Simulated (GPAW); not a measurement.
Set up this calculation in GPAW 26.7.0, as an ASE script.

- Task: single point
- Functional: PBE
- Potentials or basis: GPAW PAW data sets (gpaw-data 1.2.1)
- Cutoff: 450 eV
- Basis: pw
- k mesh: 6 × 6 × 4
- Occupations: fermi-dirac, width 0.05 eV
- Spin: no spin polarisation
- Maxiter: 120
- Convergence: default

The system is PtS.

```xyz
4
Lattice="3.4945 0.0000 0.0000 0.0000 3.4945 0.0000 0.0000 0.0000 6.1163" Properties=species:S:1:pos:R:3 pbc="T T T"
Pt    0.0000    1.7472    0.0000
Pt    1.7472    0.0000    3.0581
S     0.0000    0.0000    1.5291
S     0.0000    0.0000    4.5872
```

The cell comes from a database or a generator and needn't be the stable form of this composition.

These files were run (other wordings do the same):

run.py

```python
from ase import Atoms
from ase.dft.bandgap import bandgap
from ase.io import write
from ase.units import GPa
from gpaw import GPAW, PW

atoms = Atoms(['Pt', 'Pt', 'S', 'S'],
              cell=[[3.49446173, 0.0, 0.0],
                    [0.0, 3.49446173, 0.0],
                    [0.0, 0.0, 6.11629389]],
              scaled_positions=[[0.0, 0.5, 0.0],
                                [0.5, 0.0, 0.5],
                                [0.0, 0.0, 0.25],
                                [0.0, 0.0, 0.75]],
              pbc=True)

calc = GPAW(mode=PW(450),
            xc='PBE',
            kpts={'size': (6, 6, 4), 'gamma': True},
            occupations={'name': 'fermi-dirac', 'width': 0.05},
            nbands=39,
            maxiter=120,
            txt='gpaw.txt')
atoms.calc = calc
energy = atoms.get_potential_energy()
forces = atoms.get_forces()
stress = atoms.get_stress()
calc.write('gs.gpw')
write('result.traj', atoms)
print(f'Energy: {energy:.6f} eV')
print('Forces (eV/A):')
print(forces.round(4))
print('Stress (GPa):', (stress / GPa).round(3))
print('Fermi level:', round(calc.get_fermi_level(), 4), 'eV')
print(f'Gap: {bandgap(calc)[0]:.4f} eV, direct: {bandgap(calc, direct=True)[0]:.4f} eV')
```

Potentials or basis: GPAW PAW data sets (gpaw-data 1.2.1), pw.

The run is started by

```bash
$ OMP_NUM_THREADS=1 python run.py
```

It gave:

```json
{
 "Pressure": "2.7 GPa",
 "Band gap on the k mesh": "0.38 eV, direct"
}
```

Caveat: the cutoff is short for stress and forces, so pressures can be off by a GPa or more; spin-orbit coupling is left out, which moves the levels of the heavy elements.

Wall time 30 s on 1 thread of Intel(R) Xeon(R) 6975P-C (Granite Rapids), on a shared host, peak memory 0.21 GiB.
